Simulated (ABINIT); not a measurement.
Wanted: the native input for an ABINIT 10.8.3 (patched build) run.

```
Task                : band structure
Functional          : SCAN
Potentials or basis : JTH PAW PBE v2.0
Cutoff              : 490 eV
k mesh              : 8 × 8 × 8
Occupations         : fermi-dirac, width 0.05 eV
Spin                : no spin polarisation
Fine-grid cutoff    : 979.61 eV
```

The system is AlAs.

```
As Al
1.0
     0.00000    2.83040    2.83040
     2.83040    0.00000    2.83040
     2.83040    2.83040    0.00000
As Al
1 1
Direct
  0.75000 0.75000 0.75000
  0.00000 0.00000 0.00000
```

The input as run:

run.abi

```
# Datasets: ground state, then fixed potential
ndtset 2

# Pseudopotentials
pp_dirpath "./"
pseudos "As.GGA_PBE-JTH.xml, Al.GGA_PBE-JTH.xml"

# Structure
acell 3*1.0 Angstrom
rprim
     0.0000000000     2.8304000000     2.8304000000
     2.8304000000     0.0000000000     2.8304000000
     2.8304000000     2.8304000000     0.0000000000
ntypat 2
znucl 33 13
natom 2
typat 1 2
xred
     0.7500000000     0.7500000000     0.7500000000
     0.0000000000     0.0000000000     0.0000000000

# Plane-wave basis
ecut 18.0
pawecutdg 36.0

# Exchange and correlation
ixc -263267
usekden 1
pawxcdev 0

# Bands and occupations
occopt 3
tsmear 0.00183747

# SCF cycle
nstep 100

# Output
iomode 3
prtwf 0
prteig 0
prtebands 0
enunit 1
prtden1 1
prtkden1 1

# Dataset 1
kptopt1 1
ngkpt1 8 8 8
nshiftk1 1
shiftk1 0.0 0.0 0.0
nband1 13
tolvrs1 1.0e-7

# Dataset 2: bands along G-X-W-K-G-L-U-W-L-K
iscf2 -2
getden2 1
getkden2 1
nband2 19
nbdbuf2 4
tolwfr2 1.0e-11
kptopt2 -9
ndivsm2 6
prteig2 1
prtvol2 -3
kptbounds2
     0.0000000000     0.0000000000     0.0000000000
     0.5000000000     0.0000000000     0.5000000000
     0.5000000000     0.2500000000     0.7500000000
     0.3750000000     0.3750000000     0.7500000000
     0.0000000000     0.0000000000     0.0000000000
     0.5000000000     0.5000000000     0.5000000000
     0.6250000000     0.2500000000     0.6250000000
     0.5000000000     0.2500000000     0.7500000000
     0.5000000000     0.5000000000     0.5000000000
     0.3750000000     0.3750000000     0.7500000000
```

Potentials or basis: JTH PAW PBE v2.0.

Launch:

```sh
$ abinit run.abi > log 2>&1
```

Results of the run:

```yaml
Pressure: 0.4 GPa
Band_gap_on_the_k_mesh: 1.75 eV, indirect (least direct gap 2.58 eV)
Band_gap_along_the_path: 1.75 eV, indirect (least direct gap 2.58 eV)
Valence_electrons_inside_the_program's_atomic_spheres: As 12.79; Al 0.73
```

Caveat: the PAW data sets were made with another functional, which shifts forces and pressure a little.

Run time: 2.7 min on 1 thread of Arm Neoverse V1 (shared host), peak memory 0.14 GiB.
